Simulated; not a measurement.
## Stress against strain in Sr2NCl

```xyz
4
Lattice="1.9443 1.1225 6.9659 -1.9443 1.1225 6.9659 0.0000 -2.2451 6.9659" Properties=species:S:1:pos:R:3 pbc="T T T"
Sr    0.0000    0.0000    4.8232
Sr    0.0000    0.0000   16.0745
N     0.0000    0.0000   10.4489
Cl    0.0000    0.0000    0.0000
```

Atom numbers follow the list: Sr1, Sr2, N3, Cl4.

The cell is COD entry 1528370, as deposited and not checked against the literature; nothing was relaxed.

Level of theory: DFT, PBEsol, all-electron LAPW, scalar-relativistic.

Settings: a Γ-centred 9×9×9 k mesh, Fermi–Dirac smearing of 0.02 eV, basis error target 1 meV/atom, no spin polarisation.

The strain is applied along the Cartesian axes of the cell as listed (the other components stay zero). Fractional coordinates are held (clamped ions).

σ is the change of stress from the unstrained cell, whose pressure is -1.21 GPa (positive in compression); in σ tension is positive, so slopes are stress–strain coefficients at that pressure.

Only quantities that a quadratic follows smoothly over the whole series are listed; rougher ones are left out.

```
εxx = εyy  σzz (GPa)  σxx (GPa)
  -0.0200      -1.41      -2.77
  -0.0100      -0.66      -1.32
   0.0000       0.00       0.00
   0.0200       1.07       2.33
```

Question: Fit the series and read off the stiffness at zero strain.

Answer: Least-squares fits y = p0 + p1 x + p2 x² to the rows give σzz (GPa): p1 = 62, p2 = -430; σxx (GPa): p1 = 127, p2 = -560. So C13 + C23 = 62 GPa and C11 + C12 = 127 GPa, for these axes.

Question: One run, at εxx = εyy = 0.0100, is withheld. Predict its row.

Answer: The fits give 0.58, 1.22; the run gave 0.58, 1.21.

Time and hardware: 5 timed runs behind this (inputs of 4 atoms) needed 67 s to 1.9 min of wall time each (median 69 s), on one thread of Arm Neoverse V1 or Arm Neoverse V2. Launch command: `dft run input.yaml --threads 1 --pin off --max-ram 4096MiB --backend cpu --events-out ev --progress --plain --runs-dir out`. The hosts were shared with other jobs. The program was a development build.
